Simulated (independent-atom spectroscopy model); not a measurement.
Line intensities are computed for a thin foil, without absorption or detector efficiency. Only a fixed set of main lines is modelled (Kα, Kβ; from Sc Lℓ, Lη, Lα, Lβ1-4,6,15, Lγ1-3; from Gd Mα and Mβ, which are rough), and Siegbahn partners within 80 eV are merged at their weighted mean. Lines under 0.5 % are left out. Conditions: 80 keV beam, spectrum up to 20 keV.

Q: Every element of the compound shows at least one peak. Which elements are present, and in what ratio?

```
energy (keV)  relative intensity
       1.120                 4.7
       1.155                 1.8
       1.282               100.0
       1.317                42.2
       1.384                 5.9
       1.740                43.1
       1.836                 1.2
       3.795                 3.2
       4.142                 1.0
       4.285                84.4
       4.620                37.4
       4.690                14.7
       4.781                0.72
       4.935                12.8
       5.281                 5.8
       5.549                 3.3
      10.532                63.9
      11.724                 9.3
```

In this model the signal per atom, relative to the largest, is 1.00 for the peak at 1.282, 0.862 for the peak at 1.740, 0.844 for the peak at 4.285.

A: Cs₂SiAs₂. Assignments: 1.120 As Lℓ, 1.155 As Lη, 1.282 As Lα1,2, 1.317 As Lβ1, 1.384 As Lβ3,4, 1.740 Si Kα1,2, 1.836 Si Kβ1,3, 3.795 Cs Lℓ, 4.142 Cs Lη, 4.285 Cs Lα1,2, 4.620 Cs Lβ1, 4.690 Cs Lβ3,4, 4.781 Cs Lβ6, 4.935 Cs Lβ2,15, 5.281 Cs Lγ1, 5.549 Cs Lγ2,3, 10.532 As Kα1,2, 11.724 As Kβ1,3. Intensity over signal per atom gives As 100.0/1.00 ≈ 100, Si 43.1/0.862 ≈ 50, Cs 84.4/0.844 ≈ 100, in the ratio 2 : 1 : 2.
